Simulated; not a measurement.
TlBiSe2:

```
CELL_PARAMETERS angstrom
2.14116 1.23620 7.58498
-2.14116 1.23620 7.58498
0.00000 -2.47240 7.58498
ATOMIC_POSITIONS crystal
Bi 0.00000 0.00000 0.00000
Tl 0.50000 0.50000 0.50000
Se 0.26120 0.26120 0.26120
Se 0.73880 0.73880 0.73880
```

The cell comes from a database or a generator and needn't be the stable form of this composition.

```yaml
Program: an electronic-structure code
Task: relaxation of cell and atoms
Functional: PBEsol
Dispersion: D3(BJ)
Potentials_or_basis: built-in PAW
Cutoff: "420 eV (not typed: the program's choice for these potentials)"
k_mesh: 7 × 7 × 7
Occupations: fermi-dirac, width 0.05 eV
Spin: no spin polarisation
```

At the start: volume 30.12 Å³/atom.

Where does the relaxation end?

It ends after 7 steps and the volume is 27.41 Å³/atom (-9.0 %); space group R-3m (No. 166, to 0.05 Å).

Step by step:
```tsv
step	energy change (eV)	largest force (eV/Å)	volume (Å³)
1	0.0000	0.0190	120.46
2	-0.0944	0.4875	109.43
3	-0.1273	0.1129	109.17
4	-0.1308	0.0337	109.11
5	-0.1342	0.0132	109.87
6	-0.1345	0.0028	109.63
7	-0.1328	0.0028	109.63
```

Final structure:
```
Bi Tl Se
1.0
     2.09139    1.20747    7.23567
    -2.09139    1.20747    7.23567
     0.00000   -2.41493    7.23567
Bi Tl Se
1 1 2
Direct
  0.00000 0.00000 0.00000
  0.50000 0.50000 0.50000
  0.25745 0.25745 0.25745
  0.74255 0.74255 0.74255
```

Caveat: the plane-wave basis is chosen anew once the cell has moved, so the energies of steps on either side of that aren't comparable; the PAW data sets come from PBE, with cores solved anew for the run's functional, which leaves a small shift of forces and pressure.

The PBEsol+D3(BJ) cell relaxation behind this (4 atoms in its input) took 42 s (wall time) on 2 threads of Intel Xeon at 2.7 GHz, with a peak memory of 0.55 GiB. Command: `dft run input.yaml --threads 2 --pin off --max-ram 5632MiB --backend cpu --events-out ev --progress --plain --runs-dir out`. The host was shared with other jobs. The program was a development build.
